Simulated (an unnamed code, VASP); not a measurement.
# Cu2O (Cuprite): VASP beside the unnamed code

The input INCAR:

```
SYSTEM = Cu2O
ALGO     = Normal         ! electronic algorithm
EDIFF    = 1E-6           ! SCF threshold, eV
ENCUT    = 600            ! plane-wave cutoff, eV
GGA      = PE             ! functional
ISIF     = 2              ! what is computed and relaxed
ISMEAR   = -1             ! smearing method
LASPH    = .True.         ! aspherical terms in the spheres
LCHARG   = .False.        ! write CHGCAR
LMAXMIX  = 4              ! l up to which the mixer works
LREAL    = .False.        ! projectors in reciprocal space
LWAVE    = .False.        ! write WAVECAR
NBANDS   = 53             ! bands
NELM     = 80             ! most SCF steps
PREC     = Accurate       ! precision mode
SIGMA    = 0.05           ! smearing width, eV
```

File KPOINTS:

```
k-points
0
Gamma
  6 6 6
  0 0 0
```

The input POSCAR:

```
Cu2O
1.0
    4.2600000000      0.0000000000      0.0000000000
    0.0000000000      4.2600000000      0.0000000000
    0.0000000000      0.0000000000      4.2600000000
Cu O
4 2
Direct
    0.7500000000      0.2500000000      0.7500000000
    0.7500000000      0.7500000000      0.2500000000
    0.2500000000      0.7500000000      0.7500000000
    0.2500000000      0.2500000000      0.2500000000
    0.5000000000      0.5000000000      0.5000000000
    0.0000000000      0.0000000000      0.0000000000
```

File KPOINTS_OPT:

```
path GXMGRX,MR
20
line-mode
reciprocal
 0.0000000000  0.0000000000  0.0000000000  G
 0.0000000000  0.5000000000  0.0000000000  X

 0.0000000000  0.5000000000  0.0000000000  X
 0.5000000000  0.5000000000  0.0000000000  M

 0.5000000000  0.5000000000  0.0000000000  M
 0.0000000000  0.0000000000  0.0000000000  G

 0.0000000000  0.0000000000  0.0000000000  G
 0.5000000000  0.5000000000  0.5000000000  R

 0.5000000000  0.5000000000  0.5000000000  R
 0.0000000000  0.5000000000  0.0000000000  X

 0.5000000000  0.5000000000  0.0000000000  M
 0.5000000000  0.5000000000  0.5000000000  R
```

Contents of input.yaml:

```yaml
crystal:
  lattice:
    - [4.26, 0.0, 0.0]
    - [0.0, 4.26, 0.0]
    - [0.0, 0.0, 4.26]
  atoms:
    - { symbol: Cu, position: [0.75, 0.25, 0.75] }
    - { symbol: Cu, position: [0.75, 0.75, 0.25] }
    - { symbol: Cu, position: [0.25, 0.75, 0.75] }
    - { symbol: Cu, position: [0.25, 0.25, 0.25] }
    - { symbol: O, position: [0.5, 0.5, 0.5] }
    - { symbol: O, position: [0.0, 0.0, 0.0] }
hamiltonian:
  xc: pbe
  pseudopotentials: { kind: paw }
kpoints:
  mp_grid: { grid: [6, 6, 6] }
  band_path:
    path:
      - [[0.0, 0.0, 0.0], [0.0, 0.5, 0.0], [0.5, 0.5, 0.0], [0.0, 0.0, 0.0], [0.5, 0.5, 0.5], [0.0, 0.5, 0.0]]
      - [[0.5, 0.5, 0.0], [0.5, 0.5, 0.5]]
    npoints: 14
scf:
  occupations: { method: fermi_dirac, width: 0.05 }
  n_extra_bands: 15
output:
  forces: true
  stress: true
  eigenvalues: true
  fatbands: false
  write_density: true
  write_potential: true
  elf: true
  volumetric_format: npy
```

Alike in both runs: task band structure; functional PBE; k mesh 6 × 6 × 6; occupations fermi-dirac, width 0.05 eV; no spin polarisation.

|  | VASP | unnamed code |
| --- | --- | --- |
| version | VASP 6.6.1 | unnamed code |
| potentials or method | VASP PAW PBE potentials, release 64 (Cu_sv_GW, O_GW) | unnamed-code PAW |
| plane-wave cutoff (eV) | 600 | 420 |
| valence electrons in the cell | 88 | 88 |

|  | VASP | unnamed code | unnamed code less VASP |
| --- | --- | --- | --- |
| gap on the k mesh at the Fermi level (eV) | 0.54 | 0.53 | -0.005 |
| least direct gap on the mesh (eV) | 0.54 | 0.53 | -0.005 |
| gap along the band path (eV) | 0.54 | 0.53 | -0.005 |
| pressure (GPa) | 0.7 | 3.2 | +2.48 |

With one functional, cell and mesh, what is left measures potentials, basis and numerics.

Caveats: the pressure holds a Pulay correction of +0.4 GPa for the finite cutoff (unnamed code). PBE gaps usually lie below the measured ones, often by a third to a half.

Cost of the runs:

- unnamed code: 14 s of wall time on 2 threads of an Intel Xeon at 2.5 GHz (Skylake/Cascade Lake), started by `dft run input.yaml --threads 2 --pin off --max-ram 5632MiB --backend cpu --events-out ev --progress --plain --runs-dir out`.

Each run was timed once on a shared host, so it is rough. A run may also have computed things that aren't shown. The unnamed code was a development build. These times show the scale of the cost.
